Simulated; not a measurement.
# BaCrO4 — Cr-53 NMR of the central transition

Cell: an entry of the Crystallography Open Database (COD), ions relaxed with PBE at fixed cell.

Space group Pnma (No. 62); a = 9.1030, b = 5.5260, c = 7.3370 Å.

```csv
site,Wyckoff,site symmetry,x,y,z
Ba,4c,.m.,0.1836,0.2500,0.1554
Cr,4c,.m.,0.0576,0.2500,0.6937
O9,4c,.m.,0.8893,0.2500,0.6135
O13,4c,.m.,0.1828,0.2500,0.5322
O17,8d,1,0.0811,0.0072,0.8231
```

One atom of each set is listed.

Level of theory: DFT, PBE, plane waves and PAW, scalar-relativistic, 420 eV cutoff, Γ-centred 2×4×3 k-points, Fermi–Dirac smearing 0.02 eV.

Cr-53 has I = 3/2 and Q = -150.0 mb (Pyykkö 2018); at 7.05 T its Larmor frequency is ν₀ = 17.0 MHz. Only the quadrupole interaction is simulated: positions count from each site's isotropic chemical shift, and shift anisotropy, dipolar and J coupling are left out.

Q: What does the Cr-53 spectrum (static powder) show for each site?

A: 

```json
{"site": "Cr", "first shell": "4 O at 1.64–1.66 Å", "C_Q (MHz)": "5.34", "η": "0.28", "P_Q (MHz)": "5.41", "δ_QIS (ppm)": "-2530", "breadth (kHz)": "272"}
```

δ_QIS = −(ν_Q²/30ν₀²)[I(I+1) − 3/4](1 + η²/3) × 10⁶ ppm with ν_Q = 3|C_Q|/[2I(2I−1)]; it falls as 1/B₀² in ppm, and the breadth as 1/B₀ in kHz.

With ν_Q/ν₀ up to 0.16, terms beyond second order are no longer negligible.

The run behind this (24 atoms in its input) needed 70 s (wall time) on 4 threads of Intel Xeon Platinum 8488C (Sapphire Rapids). The command was `dft run input.yaml --threads 4 --pin off --max-ram 8192MiB --backend cpu --events-out ev --progress --plain --runs-dir out`. The host was shared with other jobs. The program was a development build.
